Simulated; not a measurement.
## What moves the field gradients of LiBeBO3?

Cell of run 1: a refined structure from the COD.

```cif
data_LiBeBO3
_symmetry_space_group_name_H-M 'P-1'
_symmetry_Int_Tables_number 2
_cell_length_a 4.6260
_cell_length_b 4.6860
_cell_length_c 5.8940
_cell_angle_alpha 68.220
_cell_angle_beta 72.010
_cell_angle_gamma 61.020
loop_
_atom_site_label
_atom_site_type_symbol
_atom_site_symmetry_multiplicity
_atom_site_Wyckoff_symbol
_atom_site_fract_x
_atom_site_fract_y
_atom_site_fract_z
Li Li 2 i 0.7419 0.1288 0.1632
Be Be 2 i 0.3572 0.7275 0.3424
B B 2 i 0.0705 0.4030 0.2692
O7 O 2 i 0.1246 0.6880 0.2083
O9 O 2 i 0.3294 0.0983 0.2598
O11 O 2 i 0.2565 0.5768 0.6603
```

One atom of each set is listed.

Relaxed positions (PBE, cell held):

Li (0.7444, 0.1304, 0.1629)
Be (0.3579, 0.7272, 0.3435)
B (0.0714, 0.4027, 0.2690)
O7 (0.1252, 0.6904, 0.2070)
O9 (0.3323, 0.0985, 0.2596)
O11 (0.2563, 0.5778, 0.6596)

All runs are DFT with the program (plane waves and PAW, scalar-relativistic unless spin–orbit coupling is named, Γ-centred meshes, Fermi–Dirac smearing where given) in this cell.

Run 1: PBE, atoms as given; 420 eV, 6×6×4 k-points, smearing 0.02 eV.
Run 2: PBE, atoms relaxed; 420 eV, 6×6×4 k-points, smearing 0.02 eV.
Run 3: r2SCAN, at the relaxed atoms; 500 eV, 6×6×4 k-points, smearing 0.02 eV.

```
run   O7 V_zz (η)  O9 V_zz (η)  O11 V_zz (η)
  1  -6.57 (0.89)  6.32 (0.79)  -6.67 (0.95)
  2             ?            ?             ?
  3  -6.71 (0.92)  6.38 (0.80)  -6.69 (0.99)
```

V_zz in 10²¹ V/m²; 3 of the 6 sets of like atoms are followed.

Question: Estimate the row of run 2.

Answer: O7: -6.67 (0.92); O9: 6.31 (0.78); O11: -6.66 (0.99). It lies nearest to run 1, from whose tensors on these sites it differs by 0.17 at most (largest principal value of the difference, on O7). Taken one at a time, the functional (r2SCAN with its higher cutoff) moves the tensors on these sites by up to 0.19 (largest principal value of the change, on O9), the positions of the atoms (as given or relaxed) by 0.17 (O7).

In runs 1, 3 the atoms aren't at the calculated equilibrium (largest force 0.39, 0.28 eV/Å).

Cost: 3 timed runs behind this (inputs of 12 atoms) needed 20 to 74 s of wall time each, on one thread of Intel Xeon Platinum 8259CL (Skylake/Cascade Lake). Launch command: `dft run input.yaml --threads 1 --pin off --max-ram 2560MiB --backend cpu --events-out ev --progress --plain --runs-dir out`. The hosts were shared with other jobs. The program was a development build.
